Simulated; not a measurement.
# Structure optimisation: indium, body-centred tetragonal

The calculation used an electronic-structure code, DFT, revPBE, plane waves (420 eV) with PAW, scalar-relativistic. (PAW data from PBE, frozen cores regenerated.)

k-point mesh 12×12×14, Fermi-Dirac smearing 0.1 eV, no spin polarisation. Cell and atoms relax.

Starting structure:

```yaml
crystal:
  lattice:
    - [-1.62547, 1.62547, 2.4737]
    - [1.62547, -1.62547, 2.4737]
    - [1.62547, 1.62547, -2.4737]
  atoms:
    - { symbol: In, position: [0.0, 0.0, 0.0] }
hamiltonian:
  xc: revpbe
  pseudopotentials:
    kind: paw
    paw:
      In: "pseudopotentials/In.paw"
basis:
  ecutwfc: 420
  fft_grid_basis: typed
kpoints:
  mp_grid: { grid: [12, 12, 14], shift: [0, 0, 0] }
magnetization:
  spin_polarized: false
scf:
  occupations: { method: fermi_dirac, width: 0.1 }
relax:
  max_steps: 60
  f_tol: 0.01
  cell: {}
```

**Question.** The pressure at the start is 3.3 GPa. By how much does the volume change?

**Answer.** From 26.14 to 28.46 Å³ per atom, 8.9 %. The final cell has a = 4.661 Å, b = 4.782 Å, c = 3.408 Å, β = 131.47°.

The cell has left the body-centred tetragonal structure type; it ends in C2/m.

**Question.** How much energy does the relaxation gain?

**Answer.** 23.1 meV per atom.

The k-point mesh keeps fewer symmetry operations than the starting structure has, so the cell can leave it.

Timing: a run of the revPBE relaxation behind this took 11 s of wall time on 4 threads (processor not recorded). The program was a development build.
